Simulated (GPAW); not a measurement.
# HgSe (F-43m) in GPAW: settings compared

One crystal, HgSe, is run at these levels: PBEsol+D3(BJ), SCAN, PBE; tasks: equation of state, band structure.

Everything below comes from runs of GPAW 26.7.0. Logs are shortened: lines on timing, memory, paths and dates and some standing lists are left out, and cuts for length are marked. The log counts tension as positive stress, the text compression.

**The experiment to reproduce.**

From “The pseudo-binary mercury chalcogenide alloy HgSe0.7S0.3 at high pressure: a mechanism of the zinc blende/cinnabar reconstructive phase transition”, 2002, arxiv:cond-mat/0209548, for a bulk crystal of HgSe: bulk modulus 51.6 ± 0.2 GPa.

The runs below are set against these values where they give the same quantity.

## (1) The structure

The structure is cubic, space group F-43m (No. 216). The conventional cell has a = 6.078 Å, b = 6.078 Å, c = 6.078 Å, α = 90.00°, β = 90.00°, γ = 90.00°. Hg (site symmetry -43m) is surrounded by 4 Se at 2.63 Å. Se (site symmetry -43m) has 4 Hg at 2.63 Å as nearest neighbours.

## (2) Equation of state, PBEsol+D3(BJ)

Input file run.py:

```python
from ase.calculators.mixing import SumCalculator
from ase.eos import EquationOfState
from ase.io import Trajectory, read
from ase.units import GPa
from dftd3.ase import DFTD3
from gpaw import GPAW, PW, setup_paths

setup_paths.insert(0, '.')

atoms = read('HgSe.cif')

traj = Trajectory('eos.traj', 'w')
volumes, energies = [], []
for x in [0.94, 0.96, 0.98, 1.0, 1.02, 1.04, 1.06]:
    a = atoms.copy()
    a.set_cell(atoms.cell * x**(1 / 3), scale_atoms=True)
    calc = GPAW(mode=PW(600),
                xc='PBEsol',
                kpts={'size': (6, 6, 6), 'gamma': True},
                occupations={'name': 'fermi-dirac', 'width': 0.05},
                nbands=18,
                convergence={'density': 1e-05, 'energy': 1e-05},
                maxiter=150,
                txt=f'eos-{x:.2f}.txt')
    a.calc = SumCalculator([calc, DFTD3(method='pbesol', damping='d3bj')])
    energies.append(a.get_potential_energy())
    volumes.append(a.get_volume())
    p = -a.get_stress()[:3].mean() / GPa
    calc.write(f'eos-{x:.2f}.gpw')
    traj.write(a)
    print(f'{x:.2f} {volumes[-1]:10.4f} A^3 {energies[-1]:14.6f} eV {p:9.3f} GPa', flush=True)

v0, e0, B = EquationOfState(volumes, energies, eos='birchmurnaghan').fit()
print(f'V0 = {v0:.4f} A^3, E0 = {e0:.6f} eV, B0 = {B / GPa:.2f} GPa')
```

Input file HgSe.cif:

```cif
data_HgSe
_cell_length_a 4.29779502
_cell_length_b 4.29779502
_cell_length_c 4.29779502
_cell_angle_alpha 60.00000000
_cell_angle_beta 60.00000000
_cell_angle_gamma 60.00000000
_space_group_name_H-M_alt 'P1'
_space_group_name_Hall 'P 1'
_space_group_IT_number 1
loop_
_space_group_symop_operation_xyz
'x,y,z'
loop_
_atom_site_label
_atom_site_type_symbol
_atom_site_symmetry_multiplicity
_atom_site_Wyckoff_symbol
_atom_site_fract_x
_atom_site_fract_y
_atom_site_fract_z
_atom_site_occupancy
Hg1 Hg 1 a 0.0000000000 0.0000000000 0.0000000000 1
Se1 Se 1 a 0.7500000000 0.7500000000 0.7500000000 1
```

Potentials or basis: PAW data sets generated in the run's folder for this functional, pw.

The run is started by

```sh
$ gpaw-setup -f PBEsol Hg Se
$ OMP_NUM_THREADS=1 python run.py
```

What it wrote:

```text
__  _  _
 | _ |_)|_||  |
 |__||  | ||/\| - 26.7.0

Input parameters:
  mode=PW(ecut=600.0),
  convergence={'density': 1e-05, 'energy': 1e-05},
  kpts=MonkhorstPack(size=(6, 6, 6), gamma=True),
  maxiter=150,
  nbands=18,
  occupations=Occupations(name='fermi-dirac', width=0.05),
  xc=XC(name='PBEsol')

Diagonalizing LCAO Hamiltonian
Converting LCAO to pw mode

                         Se

       Hg

Atoms  # Å, Bohr magnetons
|   | symbol |        x |        y |        z |    initial magnetic moments |
|---|--------|----------|----------|----------|-----------------------------|
| 0 |     Hg | 0.000000 | 0.000000 | 0.000000 | ( 0.0000,  0.0000,  0.0000) |
| 1 |     Se | 6.315090 | 3.646019 | 2.578125 | ( 0.0000,  0.0000,  0.0000) |

Unit cell  # Å
| periodic |        x |        y |        z |  lengths |    angles |
|----------|----------|----------|----------|----------|-----------|
|      yes | 4.210060 | 0.000000 | 0.000000 | 4.210060 | 60.000000 |
|      yes | 2.105030 | 3.646019 | 0.000000 | 4.210060 | 60.000000 |
|      yes | 2.105030 | 1.215340 | 3.437500 | 4.210060 | 60.000000 |

Number of symmetries: 24
Symmetry operations  # r_c * U_cc + t_c -> r_c
|    | kind |            matrix            |
|----|------|------------------------------|
|  0 |  E   |  1, 0, 0,  0, 1, 0,  0, 0, 1 |
|  1 |  σ   |  1, 0, 0,  0, 0, 1,  0, 1, 0 |
|  2 |  σ   |  1, 0,-1,  0, 1,-1,  0, 0,-1 |
|  3 |  C3  |  1, 0,-1,  0, 0,-1,  0, 1,-1 |
|  4 |  C3  |  1,-1, 0,  0,-1, 1,  0,-1, 0 |
|  5 |  σ   |  1,-1, 0,  0,-1, 0,  0,-1, 1 |
|  6 |  σ   |  0, 1, 0,  1, 0, 0,  0, 0, 1 |
|  7 |  C3  |  0, 1, 0,  0, 0, 1,  1, 0, 0 |
|  8 |  C2  |  0, 1,-1,  1, 0,-1,  0, 0,-1 |
|  9 |  S4  |  0, 1,-1,  0, 0,-1,  1, 0,-1 |
| 10 |  C3  |  0, 0, 1,  1, 0, 0,  0, 1, 0 |
| 11 |  σ   |  0, 0, 1,  0, 1, 0,  1, 0, 0 |
| 12 |  S4  |  0, 0,-1,  1, 0,-1,  0, 1,-1 |
| 13 |  C3  |  0, 0,-1,  0, 1,-1,  1, 0,-1 |
| 14 |  S4  |  0,-1, 1,  1,-1, 0,  0,-1, 0 |
| 15 |  C2  |  0,-1, 1,  0,-1, 0,  1,-1, 0 |
| 16 |  C3  |  0,-1, 0,  1,-1, 0,  0,-1, 1 |
| 17 |  S4  |  0,-1, 0,  0,-1, 1,  1,-1, 0 |
| 18 |  S4  | -1, 1, 0, -1, 0, 1, -1, 0, 0 |
| 19 |  C3  | -1, 1, 0, -1, 0, 0, -1, 0, 1 |
| 20 |  C3  | -1, 0, 1, -1, 1, 0, -1, 0, 0 |
| 21 |  S4  | -1, 0, 1, -1, 0, 0, -1, 1, 0 |
| 22 |  σ   | -1, 0, 0, -1, 1, 0, -1, 0, 1 |
| 23 |  C2  | -1, 0, 0, -1, 0, 1, -1, 1, 0 |

BZ-sampling:
  Number of BZ points: 216
  Number of IBZ points: 16

  Monkhorst-Pack size: [6, 6, 6]
  Monkhorst-Pack shift: [0.08333333333333333, 0.08333333333333333, 0.08333333333333333]

K-points  # in reciprocal-cell coordinates
|     |                                coordinates |     weight |
|-----|--------------------------------------------|------------|
|   0 | (  0.00000000,   0.00000000,   0.00000000) | 0.00462963 |
|   1 | (  0.16666667,   0.16666667,   0.00000000) | 0.02777778 |
|   2 | (  0.16666667,   0.16666667,   0.16666667) | 0.03703704 |
|   3 | (  0.33333333,   0.16666667,   0.16666667) | 0.05555556 |
|   4 | (  0.33333333,   0.33333333,  -0.33333333) | 0.05555556 |
|   5 | (  0.33333333,   0.33333333,   0.00000000) | 0.02777778 |
|   6 | (  0.33333333,   0.33333333,   0.16666667) | 0.11111111 |
|   7 | (  0.33333333,   0.33333333,   0.33333333) | 0.03703704 |
|   8 | (  0.50000000,   0.33333333,  -0.33333333) | 0.11111111 |
|   9 | (  0.50000000,   0.33333333,  -0.16666667) | 0.05555556 |
| ... |                                            |            |
|  15 | (  0.50000000,   0.50000000,   0.50000000) | 0.01851852 |

Plane wave coefficients: 1807
Cutoff: 600.0 eV

Spin-components: 1 (collinear spins)
Bands:           18
Projectors:      11
Spin-degeneracy: 2
Datatype:        complex128

Parallelization:
  kpt:    1
  domain: 1
  band:   1

Density:
  Valence electrons: 24.0
  Components: 1
  Grid points: [24 24 24]
  Charge: 0.0  # |e|

Potential:
  Grid points: [24 24 24]

species:
  Hg:
    name:    Mercury
    Z:       80.0
    valence: 18
    core:    62
    charge:  0.0  # [|e|]
    compensation charges:
      type: gauss
      rc: 0.41  # [Å]
      lmax: 2
    cutoffs:
      filter: 2.17  # [Å]
      core: 2.06  # [Å]
    projectors
    | kind |    occ | energy [eV] | rcut [Å] |
    |------|--------|-------------|----------|
    |   6s |  2.000 |      -6.832 |    1.307 |
    |   5p |  6.000 |     -66.590 |    1.291 |
    |   6p |  0.000 |      -1.002 |    1.291 |
    |   5d | 10.000 |      -9.910 |    1.302 |
    |    s |        |      20.379 |    1.307 |
    |    d |        |      17.301 |    1.302 |

    Using partial waves for Hg as LCAO basis

  Se:
    name:    Selenium
    Z:       34.0
    valence: 6
    core:    28
    charge:  0.0  # [|e|]
    compensation charges:
      type: gauss
      rc: 0.27  # [Å]
      lmax: 2
    cutoffs:
      filter: 1.77  # [Å]
      core: 2.67  # [Å]
    projectors
    | kind |    occ | energy [eV] | rcut [Å] |
    |------|--------|-------------|----------|
    |   4s |  2.000 |     -17.281 |    0.847 |
    |   4p |  4.000 |      -6.511 |    1.005 |
    |    s |        |       9.930 |    0.847 |
    |    p |        |      20.700 |    1.005 |
    |    d |        |       0.000 |    0.847 |

    Using partial waves for Se as LCAO basis

Reference energy: -599068.620163  # eV

eigensolver:
  PPCG
  Converge bands: occupied
  niter=2

density mixing:
  MSR1-Mixer
  Pratt-step length: 0.05
  Maximum mixing coefficient: 0.75
  Old densities: 10
  SVD Regularization: 0.005
  Good broyden scale: 1.0
  Trust region scale: 1.0
  Backstep threshold: 4.0
  History deletion threshold: 6.0
  Fourier metric: weight=20.0, sigma=0.015

occupation numbers:
  Fermi-Dirac:
    width: 0.0500  # eV

poisson solver:
  ecut: 4800.0  # eV

xc functional:
  name: PBEsol with 2 nearest neighbor stencil

convergence criteria:
- Maximum integral of absolute [dens]ity change: 1e-05 electrons / valence electron
- Maximum [total energy] change in last 3 cyles: 1e-05 eV / valence electron
- Maximum integral of absolute [eigenst]ate change: 4e-08 eV^2 / valence electron
maximum number of iterations: 150

SCF iterations
|iter     | |      energy | eigst |  dens |
|---------|-|-------------|-------|-------|
|iter:   1| |   -5.720391 | -0.11 |       |
|iter:   2| |   -5.660332 | -2.21 | -1.39 |
|iter:   3| |   -5.491764 | -1.84 | -1.43 |
|iter:   4| |   -5.502075 | -2.71 | -1.91 |
|iter:   5| |   -5.506639 | -3.20 | -2.28 |
|iter:   6| |   -5.506917 | -4.63 | -3.30 |
|iter:   7| |   -5.506970 | -5.06 | -3.73 |
|iter:   8| |   -5.506971c| -6.77 | -4.36 |
|iter:   9| |   -5.506971c| -7.60c| -5.04c|

Converged in 9 steps
Energy contributions relative to reference atoms: (reference = -599068.620163)

Energy contributions:
  Kinetic:          36.527318
  Coulomb:         -30.228980
  Zero:             -2.222157
  External:          0.000000
  Xc:               -9.582682
  Entropy:          -0.000940
  Spinorbit:         0.000000
  ----------------------------
  Free energy:      -5.507441
  Extrapolated:     -5.506971

dipole moment: (-24.074317, -13.899314, -9.828299)  # |e|*Ang

Fermi level: 5.168
Eigenvalues  # (at kpt = [0.000, 0.000, 0.000])
| band index |      eig [eV] | occ [0-2] |
|------------|---------------|-----------|
|          0 |       -58.191 |     2.000 |
|        ... |               |           |
|          5 |        -2.554 |     2.000 |
|          6 |        -2.554 |     2.000 |
|          7 |        -1.721 |     2.000 |
|          8 |        -1.721 |     2.000 |
|          9 |         4.275 |     2.000 |
|         10 |         5.132 |     1.345 |
|         11 |         5.132 |     1.345 |
|         12 |         5.132 |     1.345 |
|         13 |        10.479 |     0.000 |
|         14 |        10.479 |     0.000 |
|         15 |        10.479 |     0.000 |
|         16 |        13.697 |     0.000 |
|         17 |        16.547 |     0.000 |

No gap
No difference between direct/indirect transitions

Stress tensor  # eV/Ang^3
|         x |         y |         z |
|-----------|-----------|-----------|
| -0.039425 |  0.000000 | -0.000000 |
|  0.000000 | -0.039425 |  0.000000 |
|  0.000000 |  0.000000 | -0.039425 |

# Writing to eos-0.94.gpw (mode='')
```

stdout:

```text
0.94    52.7655 A^3      -6.172951 eV     4.319 GPa
0.96    53.8882 A^3      -6.197858 eV     2.769 GPa
0.98    55.0108 A^3      -6.212445 eV     1.392 GPa
1.00    56.1335 A^3      -6.218001 eV     0.170 GPa
1.02    57.2562 A^3      -6.215452 eV    -0.916 GPa
1.04    58.3788 A^3      -6.205767 eV    -1.879 GPa
1.06    59.5015 A^3      -6.189694 eV    -2.733 GPa
V0 = 56.3214 A^3, E0 = -6.218108 eV, B0 = 56.57 GPa
```

Wall time 79 s (1 thread of Arm Neoverse V1, shared host); peak memory 0.26 GiB.

What came out:

```yaml
Equilibrium_volume: 28.16 Å³/atom
Bulk_modulus: 57 GPa
Pressure_derivative_of_the_bulk_modulus: 5.0
```

Energy against volume, from the lowest point:
```csv
volume (Å³/atom),energy (meV/atom)
26.383,22.54
26.944,10.08
27.505,2.78
28.067,0.00
28.628,1.27
29.189,6.11
29.751,14.14
```

## (3) Band structure, SCAN, spin-orbit coupling, no magnetisation

Input file run.py:

```python
import numpy as np
from ase.dft.bandgap import bandgap
from ase.io import write
from ase.spacegroup import crystal
from ase.units import GPa
from gpaw import GPAW, PW
from gpaw.spinorbit import soc_eigenstates

# Hg 4a
# Se 4c
atoms = crystal(['Hg', 'Se'],
                basis=[[0.0, 0.0, 0.0],
                       [0.25, 0.25, 0.25]],
                spacegroup=216, setting=1,  # F-43m
                cellpar=[6.078, 6.078, 6.078, 90.0, 90.0, 90.0],
                primitive_cell=True)

calc = GPAW(mode=PW(600),
            xc='MGGA_X_SCAN+MGGA_C_SCAN',
            kpts={'size': (6, 6, 6), 'gamma': True},
            occupations={'name': 'fermi-dirac', 'width': 0.05},
            nbands=18,
            convergence={'density': 1e-05, 'energy': 1e-05},
            maxiter=150,
            txt='gpaw.txt')
atoms.calc = calc
energy = atoms.get_potential_energy()
forces = atoms.get_forces()
stress = atoms.get_stress()
calc.write('gs.gpw')
write('result.traj', atoms)
print(f'Energy: {energy:.6f} eV')
print('Forces (eV/A):')
print(forces.round(4))
print('Stress (GPa):', (stress / GPa).round(3))
print('Fermi level:', round(calc.get_fermi_level(), 4), 'eV')
print(f'Gap: {bandgap(calc)[0]:.4f} eV, direct: {bandgap(calc, direct=True)[0]:.4f} eV')

path = atoms.cell.bandpath('GXWKGLUWLK,UX', npoints=80, eps=1e-4)
bs_calc = calc.fixed_density(kpts=path, symmetry='off', nbands=30,
                             convergence={'bands': 'CBM+6.0', 'eigenstates': 1e-6}, txt='bands.txt')
bs = bs_calc.band_structure()
bs.write('bs.json')
print(f'Gap on the path: {bandgap(bs_calc)[0]:.4f} eV')

soc = soc_eigenstates(bs_calc, theta=90, phi=45, ignore_xc_potential=True)
np.savetxt('soc_bands.dat', soc.eigenvalues(), fmt='%.4f')
mesh = soc_eigenstates('gs.gpw', theta=90, phi=45, ignore_xc_potential=True)
np.savetxt('soc_mesh.dat', mesh.eigenvalues(), fmt='%.4f')
print('Fermi level with spin-orbit coupling:', round(mesh.fermi_level, 4), 'eV')
```

Potentials or basis: GPAW PAW data sets (gpaw-data 1.2.1), pw.

The run is started by

```sh
$ OMP_NUM_THREADS=1 python run.py
```

It took 2.4 min on 1 thread of Arm Neoverse V1, shared host; peak memory 0.45 GiB.

It converged, with:

```
Free energy             : -59.0968 eV
Pressure                : 2.3 GPa
Band gap along the path : none (metal or under the smearing width)
```

Levels at the corners of the path, in eV from the Fermi level:
| point | band 21 | band 22 | band 23 | band 24 | band 25 | band 26 | band 27 | band 28 |
| --- | --- | --- | --- | --- | --- | --- | --- | --- |
| Γ | -0.25 | -0.25 | -0.01 | -0.01 | -0.01 | -0.01 | 4.63 | 4.63 |
| X | -2.55 | -2.55 | -2.47 | -2.47 | 2.89 | 2.89 | 3.13 | 3.13 |
| W | -3.14 | -2.78 | -2.67 | -2.51 | 3.67 | 3.87 | 5.22 | 5.33 |
| K | -3.22 | -2.97 | -2.11 | -2.02 | 3.01 | 3.09 | 4.63 | 4.63 |
| Γ | -0.25 | -0.25 | -0.01 | -0.01 | -0.01 | -0.01 | 4.63 | 4.63 |
| L | -1.23 | -1.23 | -1.01 | -1.01 | 1.19 | 1.19 | 6.11 | 6.11 |
| U | -3.22 | -2.97 | -2.11 | -2.02 | 3.01 | 3.09 | 4.63 | 4.63 |
| W | -3.14 | -2.78 | -2.67 | -2.51 | 3.67 | 3.87 | 5.22 | 5.33 |
| L | -1.23 | -1.23 | -1.01 | -1.01 | 1.19 | 1.19 | 6.11 | 6.11 |
| K | -3.22 | -2.97 | -2.11 | -2.02 | 3.01 | 3.09 | 4.63 | 4.63 |
| U | -3.22 | -2.97 | -2.11 | -2.02 | 3.01 | 3.09 | 4.63 | 4.63 |
| X | -2.55 | -2.55 | -2.47 | -2.47 | 2.89 | 2.89 | 3.13 | 3.13 |

Caveat: spin-orbit coupling was added after a scalar SCF, so levels and gaps hold it while energy, forces, pressure and moments don't; this program's spin-orbit splittings come out too wide for heavy elements; the PAW data sets were made with another functional, which shifts forces and pressure a little.

(Continued in part 2 of 2.)
